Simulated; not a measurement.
# Calculated Mg-25 NMR of the central transition for Mg3P2O8

Cell: a computed structure from the Materials Project (it need not be an observed phase).

Space group P2_1/c (No. 14); a = 5.8897, b = 4.7260, c = 10.1948 Å, β = 90.80°.

```csv
site,Wyckoff,site symmetry,x,y,z
Mg1,4e,1,0.2376,0.0125,0.2777
Mg4,2b,-1,0.5000,0.5000,0.5000
P,4e,1,0.7441,0.4247,0.9030
O11,4e,1,0.2750,0.2456,0.6042
O12,4e,1,0.7448,0.1873,0.5443
O14,4e,1,0.4680,0.7297,0.1612
O15,4e,1,0.9408,0.3091,0.8230
```

One atom of each set is listed.

Method: Kohn–Sham DFT, PBE, plane waves and PAW, scalar-relativistic, 420 eV cutoff, Γ-centred 4×5×3 k-points, Fermi–Dirac smearing 0.02 eV.

Mg-25 has I = 5/2 and Q = 199.4 mb (Pyykkö 2018); at 35.2 T its Larmor frequency is ν₀ = 91.8 MHz. Only the quadrupole interaction is simulated: positions count from each site's isotropic chemical shift, and J coupling is left out, as are shift anisotropy and dipolar coupling, which fast spinning averages.

Problem. What does the Mg-25 spectrum (fast magic-angle spinning) show for each site?

Solution. 

```csv
site,first shell,C_Q (MHz),η,P_Q (MHz),δ_QIS (ppm),breadth (kHz)
Mg1,6 O at 2.00–2.26 Å,5.39,0.37,5.52,-21.6,4.59
Mg4,6 O at 2.09–2.11 Å,6.59,0.44,6.80,-32.9,7.00
```

δ_QIS = −(ν_Q²/30ν₀²)[I(I+1) − 3/4](1 + η²/3) × 10⁶ ppm with ν_Q = 3|C_Q|/[2I(2I−1)]; it falls as 1/B₀² in ppm, and the breadth as 1/B₀ in kHz.

At this cell the PBE pressure is 7 GPa, so with PBE the cell would grow if it were relaxed. The entry's cell may itself be off. The largest force is 0.7 eV/Å, so the atoms aren't at the calculated equilibrium and relaxing them would move these values.

Hardware: 1 thread of Arm Neoverse V1 (aarch64; 8 cores open to the job, memory cap 2.5 GiB, no GPU), a shared host with a load of 0.4 a core. Wall time 76 s, CPU time 76 s, peak memory 0.8 GiB.
